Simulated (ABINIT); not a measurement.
# MnAu (Pm-3m) in ABINIT: reference runs

Aim: a first look at MnAu with PBEsol, on the cell as given.

Everything below comes from runs of ABINIT 10.8.3 (patched build). Logs are shortened: lines on timing, memory, paths and dates and some standing lists are left out, and cuts for length are marked. The log counts tension as positive stress, the text compression.

## Step 1: The structure

Symmetry: Pm-3m, No. 221, cubic system. The conventional cell has a = 3.208 Å, b = 3.208 Å, c = 3.208 Å, α = 90.00°, β = 90.00°, γ = 90.00°. Au (site symmetry m-3m) is surrounded by 8 Mn at 2.78 Å. Mn (site symmetry m-3m) is surrounded by 8 Au at 2.78 Å.

The cell comes from a database or a generator and needn't be the stable form of this composition.

## Step 2: Single point, PBEsol, collinear spin, ferromagnetic start

Input file run.abi:

```
pp_dirpath "./"
pseudos "Au.GGA_PBE-JTH.xml, Mn.GGA_PBE-JTH.xml"

acell 6.0617842264 6.0617842264 6.0617842264
rprim
     1.0000000000     0.0000000000     0.0000000000
     0.0000000000     1.0000000000     0.0000000000
     0.0000000000     0.0000000000     1.0000000000
ntypat 2
znucl 79 25
natom 2
typat 1 2
xcart
     0.0000000000     0.0000000000     0.0000000000
     1.6038790350     1.6038790350     1.6038790350 Angstrom

ecut 26.0
pawecutdg 48.0
pawxcdev 0

kptopt 1
ngkpt 8 8 8
nshiftk 1
shiftk 0.0 0.0 0.0

ixc -116133

nband 18
occopt 3
tsmear 0.00183747

nsppol 2
spinat
     0.0000000000     0.0000000000     0.0000000000
     0.0000000000     0.0000000000     4.0000000000

nstep 100
tolvrs 1.0e-9

iomode 3
prtwf 0
prteig 0
prtebands 0
enunit 1
prtden 1
prtvha 1
prtvclmb 1
prtpot 1
```

Potentials or basis: JTH PAW PBE v2.0.

Command:

```sh
$ abinit run.abi > log 2>&1
```

run.abo:

```text
.Version 10.8.3 of ABINIT
 Symmetries : space group Pm -3 m (#221); Bravais cP (primitive cubic)
================================================================================
 Values of the parameters that define the memory need of the present run
     intxc =       0    ionmov =       0      iscf =      17    lmnmax =      18
     lnmax =       6     mgfft =      30  mpssoang =       3    mqgrid =    3001
     natom =       2  nloc_mem =       2    nspden =       2   nspinor =       1
    nsppol =       2      nsym =      48    n1xccc =       1    ntypat =       2
    occopt =       3   xclevel =       2
       mpw =        1432          nfft =       27000          nkpt =          35
 PAW method is used; the additional fine FFT grid is defined by:
   mgfftf=        40    nfftf =     64000
================================================================================
================================================================================

--------------------------------------------------------------------------------
------------- Echo of variables that govern the present computation ------------
--------------------------------------------------------------------------------
 -outvars: echo values of preprocessed input variables --------
            acell      6.0617842264E+00  6.0617842264E+00  6.0617842264E+00 Bohr
              amu      1.96966540E+02  5.49380500E+01
             ecut      2.60000000E+01 Hartree
           enunit           1
              ixc     -116133
         kptrlatt        8    0    0      0    8    0      0    0    8
          kptrlen      4.84942738E+01
            natom           2
            nband          18
            ngfft          30      30      30
          ngfftdg          40      40      40
             nkpt          35
           nspden           2
           nsppol           2
            nstep         100
             nsym          48
           ntypat           2
           occopt           3
        pawecutdg      4.80000000E+01 Hartree
         pawxcdev           0
        prtebands           0
           prteig           0
           prtpot           1
         prtvclmb           1
           prtvha           1
            prtwf           0
          spgroup         221
           spinat      0.0000000000E+00  0.0000000000E+00  0.0000000000E+00
                       0.0000000000E+00  0.0000000000E+00  4.0000000000E+00
           tolvrs      1.00000000E-09
           tsmear      1.83747000E-03 Hartree
            typat      1  2
           useylm           1
           xangst      1.0770143335E-09  1.0770143335E-09  1.0770143335E-09
                       1.6038790350E+00  1.6038790350E+00  1.6038790350E+00
            xcart      2.0352621240E-09  2.0352621240E-09  2.0352621240E-09
                       3.0308921152E+00  3.0308921152E+00  3.0308921152E+00
             xred      3.3575298097E-10  3.3575298097E-10  3.3575298097E-10
                       5.0000000034E-01  5.0000000034E-01  5.0000000034E-01
            znucl       79.00000   25.00000

================================================================================

 chkinp: Checking input parameters for consistency.

================================================================================
== DATASET  1 ==================================================================

--- !DatasetInfo
iteration_state: {dtset: 1, }
dimensions: {natom: 2, nkpt: 35, mband: 18, nsppol: 2, nspinor: 1, nspden: 2, mpw: 1432, }
cutoff_energies: {ecut:  26.0, pawecutdg:  48.0, }
electrons: {nelect:   2.60000000E+01, charge:   0.00000000E+00, occopt:   3.00000000E+00, tsmear:   1.83747000E-03, }
meta: {optdriver: 0, ionmov: 0, optcell: 0, iscf: 17, paral_kgb: 0, }
...

 Real(R)+Recip(G) space primitive vectors, cartesian coordinates (Bohr,Bohr^-1):
 R(1)=  6.0617842  0.0000000  0.0000000  G(1)=  0.1649679  0.0000000  0.0000000
 R(2)=  0.0000000  6.0617842  0.0000000  G(2)=  0.0000000  0.1649679  0.0000000
 R(3)=  0.0000000  0.0000000  6.0617842  G(3)=  0.0000000  0.0000000  0.1649679
 Unit cell volume ucvol=  2.2274164E+02 bohr^3
 Angles (23,13,12)=  9.00000000E+01  9.00000000E+01  9.00000000E+01 degrees

 Coarse grid specifications (used for wave-functions):

 getcut: wavevector=  0.0000  0.0000  0.0000  ngfft=  30  30  30
         ecut(hartree)=     26.000   => boxcut(ratio)=   2.15610

[... 65 lines left out ...]
  sigma(2 2)=  1.91945694E-04  sigma(3 1)=  0.00000000E+00
  sigma(3 3)=  1.91945694E-04  sigma(2 1)=  0.00000000E+00

--- !ResultsGS
iteration_state: {dtset: 1, }
comment   : Summary of ground state results
lattice_vectors:
- [  6.0617842,   0.0000000,   0.0000000, ]
- [  0.0000000,   6.0617842,   0.0000000, ]
- [  0.0000000,   0.0000000,   6.0617842, ]
lattice_lengths: [   6.06178,    6.06178,    6.06178, ]
lattice_angles: [ 90.000,  90.000,  90.000, ] # degrees, (23, 13, 12)
lattice_volume:   2.2274164E+02
convergence: {deltae: -2.558E-13, res2:  4.243E-11, residm:  6.091E-05, diffor: null, }
etotal    :  -1.38939334E+02
entropy   :   0.00000000E+00
fermie    :   2.73422161E-01
cartesian_stress_tensor: # hartree/bohr^3
- [  1.91945694E-04,   0.00000000E+00,   0.00000000E+00, ]
- [  0.00000000E+00,   1.91945694E-04,   0.00000000E+00, ]
- [  0.00000000E+00,   0.00000000E+00,   1.91945694E-04, ]
pressure_GPa:  -5.6472E+00
xred      :
- [  3.3575E-10,   3.3575E-10,   3.3575E-10, Au]
- [  5.0000E-01,   5.0000E-01,   5.0000E-01, Mn]
cartesian_forces: # hartree/bohr
- [ -0.00000000E+00,  -0.00000000E+00,  -0.00000000E+00, ]
- [ -0.00000000E+00,  -0.00000000E+00,  -0.00000000E+00, ]
force_length_stats: {min:   0.00000000E+00, max:   0.00000000E+00, mean:   0.00000000E+00, }
...

 Integrated electronic and magnetization densities in atomic spheres:
 ------------------------------------------------------------------------------------------------------------
 Radius=ratsph(iatom), smearing ratsm=  0.0000. Diff(up-dn)=approximate z local magnetic moment.
    Atom    Radius    up_density   dn_density  Total(up+dn)  Diff(up-dn)
    1 Au   2.50870     4.810638     4.737892      9.548529     0.072746
    2 Mn   2.11192     8.396073     4.635606     13.031679     3.760466
 ------------------------------------------------------------------------------------------------------------
  Sum:                13.206710     9.373498     22.580209     3.833212
 Total magnetization (from the atomic spheres):                3.833212
 Total magnetization (exact up - dn):                          4.067254

================================================================================

 ----iterations are completed or convergence reached----

 Mean square residual over all n,k,spin=   14.216E-08; max=  60.908E-06
 reduced coordinates (array xred) for    2 atoms
       0.000000000336      0.000000000336      0.000000000336
       0.500000000336      0.500000000336      0.500000000336
 rms dE/dt=  0.0000E+00; max dE/dt=  0.0000E+00; dE/dt below (all hartree)
    1       0.000000000000      0.000000000000      0.000000000000
    2       0.000000000000      0.000000000000      0.000000000000

 cartesian coordinates (angstrom) at end:
    1      0.00000000107701     0.00000000107701     0.00000000107701
    2      1.60387903500000     1.60387903500000     1.60387903500000

 cartesian forces (hartree/bohr) at end:
    1     -0.00000000000000    -0.00000000000000    -0.00000000000000
    2     -0.00000000000000    -0.00000000000000    -0.00000000000000
 frms,max,avg= 0.0000000E+00 0.0000000E+00   0.000E+00  0.000E+00  0.000E+00 h/b

 cartesian forces (eV/Angstrom) at end:
    1     -0.00000000000000    -0.00000000000000    -0.00000000000000
    2     -0.00000000000000    -0.00000000000000    -0.00000000000000
 frms,max,avg= 0.0000000E+00 0.0000000E+00   0.000E+00  0.000E+00  0.000E+00 e/A
 length scales=  6.061784226400  6.061784226400  6.061784226400 bohr
              =  3.207758067846  3.207758067846  3.207758067846 angstroms
 Fermi (or HOMO) energy (eV) =   7.44020   Average Vxc (eV)= -11.62117
 Eigenvalues (   eV  ) for nkpt=  35  k points, SPIN UP:
 kpt#   1, nband= 18, wtk=  0.00195, kpt=  0.0000  0.0000  0.0000 (reduced coord)
 -73.68417  -42.53321  -42.53321  -42.53321   -1.88341    1.16277    1.16277    3.10411
   3.10411    3.10411    5.08035    5.08035    5.96631    5.96631    5.96631   13.60601
  13.60601   13.60601
 prteigrs : prtvol=0 or 1, do not print more k-points.

 Eigenvalues (   eV  ) for nkpt=  35  k points, SPIN DOWN:
 kpt#   1, nband= 18, wtk=  0.00195, kpt=  0.0000  0.0000  0.0000 (reduced coord)
 -69.52007  -38.44356  -38.44356  -38.44356   -1.51734    1.49685    1.49685    3.48051
   3.48051    3.48051    8.27755    8.27755    9.29148    9.29148    9.29148   14.12472
  14.12472   14.12472
 prteigrs : prtvol=0 or 1, do not print more k-points.

--- !EnergyTerms
iteration_state     : {dtset: 1, }
comment             : Components of total free energy in Hartree
kinetic             :  2.14520622640594E+01
hartree             :  2.88379692654271E+01
xc                  : -6.65168054801974E+00
Ewald energy        : -1.02803378630793E+02
psp_core            :  7.59220389609305E+00
local_psp           : -8.16978994929983E+01
PAW spherical_terms : -5.66820987064817E+00
internal            : -1.38938933116880E+02
'-kT*entropy'       : -3.95274532246076E-04
total_energy        : -1.38939328391412E+02
total_energy_eV     : -3.78073172961591E+03
...

--- !EnergyTermsDC
iteration_state     : {dtset: 1, }
comment             : '"Double-counting" decomposition of free energy'
band_energy         : -1.18832678698526E+01
Ewald energy        : -1.02803378630793E+02
psp_core            :  7.59220389609305E+00
xc_dc               : -2.71416325088302E+01
PAW spherical_terms : -4.70286319486599E+00
internal            : -1.38938938308249E+02
'-kT*entropy'       : -3.95274532246076E-04
total_energy_dc     : -1.38939333582781E+02
total_energy_dc_eV  : -3.78073187088026E+03
...

--- !EnergyTermsWithPAWCore
iteration_state     : {dtset: 1, }
comment             : 'Components of total free energy, including PAW core contributions'
Total energy        : -2.01643415767469E+04
Total energy DC     : -2.01643415819382E+04
Total energy (eV)   : -5.48699687040753E+05
Total energy DC (eV): -5.48699687182017E+05
...

 Cartesian components of stress tensor (hartree/bohr^3)
  sigma(1 1)=  1.91945694E-04  sigma(3 2)=  0.00000000E+00
  sigma(2 2)=  1.91945694E-04  sigma(3 1)=  0.00000000E+00
  sigma(3 3)=  1.91945694E-04  sigma(2 1)=  0.00000000E+00

-Cartesian components of stress tensor (GPa)         [Pressure= -5.6472E+00 GPa]
- sigma(1 1)=  5.64723728E+00  sigma(3 2)=  0.00000000E+00
- sigma(2 2)=  5.64723728E+00  sigma(3 1)=  0.00000000E+00
- sigma(3 3)=  5.64723728E+00  sigma(2 1)=  0.00000000E+00

== END DATASET(S) ==============================================================
================================================================================

 -outvars: echo values of variables after computation  --------
            acell      6.0617842264E+00  6.0617842264E+00  6.0617842264E+00 Bohr
           etotal     -1.3893933358E+02
            fcart     -0.0000000000E+00 -0.0000000000E+00 -0.0000000000E+00
                      -0.0000000000E+00 -0.0000000000E+00 -0.0000000000E+00
           strten      1.9194569362E-04  1.9194569362E-04  1.9194569362E-04
                       0.0000000000E+00  0.0000000000E+00  0.0000000000E+00
           xangst      1.0770143335E-09  1.0770143335E-09  1.0770143335E-09
                       1.6038790350E+00  1.6038790350E+00  1.6038790350E+00
             xred      3.3575298097E-10  3.3575298097E-10  3.3575298097E-10
                       5.0000000034E-01  5.0000000034E-01  5.0000000034E-01
 Calculation completed.
```

Wall time 1.9 min (1 thread of Arm Neoverse V2, shared host); peak memory 0.18 GiB.

What came out:

```
Free energy                                           : -3780.7319 eV
Pressure                                              : -5.6 GPa
Band gap on the k mesh                                : none (metal or under the smearing width)
Net moment                                            : 4.07 μB per cell
Site moments                                          : Au +0.07; Mn +3.76 μB
Valence electrons inside the program's atomic spheres : Au 9.55; Mn 13.03
```

Levels at points of the mesh, in eV from the Fermi level:
Spin up:
```
           k point  band 12  band 13  band 14  band 15  band 16  band 17  band 18
(0.00, 0.00, 0.00)    -2.36    -1.47    -1.47    -1.47     6.17     6.17     6.17
(0.50, 0.00, 0.00)    -2.66    -2.66    -2.20    -2.15    -1.27    12.07    12.07
(0.50, 0.50, 0.00)    -1.89    -1.24    -1.24    -0.97    -0.97     2.43     5.00
(0.50, 0.50, 0.50)    -2.99    -1.87    -1.87     3.12     5.47     5.47     5.48
```
Spin down:
```csv
k point,band 8,band 9,band 10,band 11,band 12,band 13,band 14,band 15
"(0.00, 0.00, 0.00)",-3.96,-3.96,-3.96,0.84,0.84,1.85,1.85,1.85
"(0.50, 0.00, 0.00)",-4.50,-4.00,-3.69,-2.11,0.01,0.59,0.59,1.44
"(0.50, 0.50, 0.00)",-4.76,-2.98,-1.50,-0.57,-0.57,1.16,1.89,1.89
"(0.50, 0.50, 0.50)",-2.94,-2.94,-1.24,-1.24,-1.24,2.19,2.19,3.09
```

Caveat: the PAW data sets were made with another functional, which shifts forces and pressure a little. The run has no spin-orbit coupling, so splittings on Au are missing.
